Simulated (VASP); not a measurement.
A run of VASP 6.6.1:

INCAR

```
SYSTEM = TiH
ALGO = Normal ; EDIFF = 1E-6
ENCUT = 520 ; GGA = RP
ISIF = 2 ; ISMEAR = 0
LASPH = .TRUE. ; LCHARG = .FALSE.
LREAL = .FALSE. ; LWAVE = .FALSE.
NELM = 60 ; PREC = Accurate
SIGMA = 0.02
```

Contents of KPOINTS:

```
k-points
0
G
  11 11 11
  0 0 0
```

File POSCAR:

```
TiH
1.0
    0.0000000000      2.0896972200      2.0896972200
    2.0896972200      0.0000000000      2.0896972200
    2.0896972200      2.0896972200      0.0000000000
Ti H
1 1
Cartesian
    0.0000000000      0.0000000000      0.0000000000
    2.0896972200      2.0896972200      2.0896972200
```

Potentials or basis: VASP PAW PBE potentials, release 64 (Ti_pv, H).

The run is started by

```console
$ cat potpaw_PBE.64/Ti_pv/POTCAR potpaw_PBE.64/H/POTCAR > POTCAR
$ mpirun -np 1 vasp_std > vasp.out
```

Hardware: 1 thread of Intel(R) Xeon(R) Platinum 8259CL CPU @ 2.50GHz (Skylake/Cascade Lake) (shared host).

Task: Estimate the wall time of this run.

Result: It took 9.4 s on 1 thread of Intel(R) Xeon(R) Platinum 8259CL CPU @ 2.50GHz (Skylake/Cascade Lake), on a shared host, peak memory 0.14 GiB. Counts: scf iterations 13, k points 56.
